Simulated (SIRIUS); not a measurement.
The system is Cd2TeSe.

```
Te Cd Se
1.0
     4.49985    0.00000    0.00000
     0.00000    4.49985    0.00000
     0.00000    0.00000    6.32643
Te Cd Se
1 2 1
Direct
  0.00000 0.00000 0.50000
  0.00000 0.50000 0.23232
  0.50000 0.00000 0.76768
  0.50000 0.50000 0.00000
```

The cell comes from a database or a generator and needn't be the stable form of this composition.

Base run:

```yaml
Program: SIRIUS 7.12.0
Functional: LDA
Potentials_or_basis: all-electron FP-LAPW
Cutoff: 167 eV
Basis: apw+lo standard
k_mesh: 6 × 6 × 4
Occupations: fermi-dirac, width 0.05 eV
Spin: no spin polarisation
```

Its results: band gap on the k mesh 0.19 eV, direct; largest force 0.031 eV/Å.

Q: The run is repeated on the same cell with these changes: functional from LDA to PBE. What comes out?

A: Band gap on the k mesh 0.45 eV, direct; largest force 0.008 eV/Å.

Caveats: spin-orbit coupling is left out, which moves the levels of the heavy elements.

Wall-clock times with 4 atoms in the input: LDA band structure, 8.7 min; PBE band structure, 8.7 min. They ran on one thread of Arm Neoverse V1. This isn't a like-for-like benchmark. The hosts were shared with other jobs, which can slow a run.
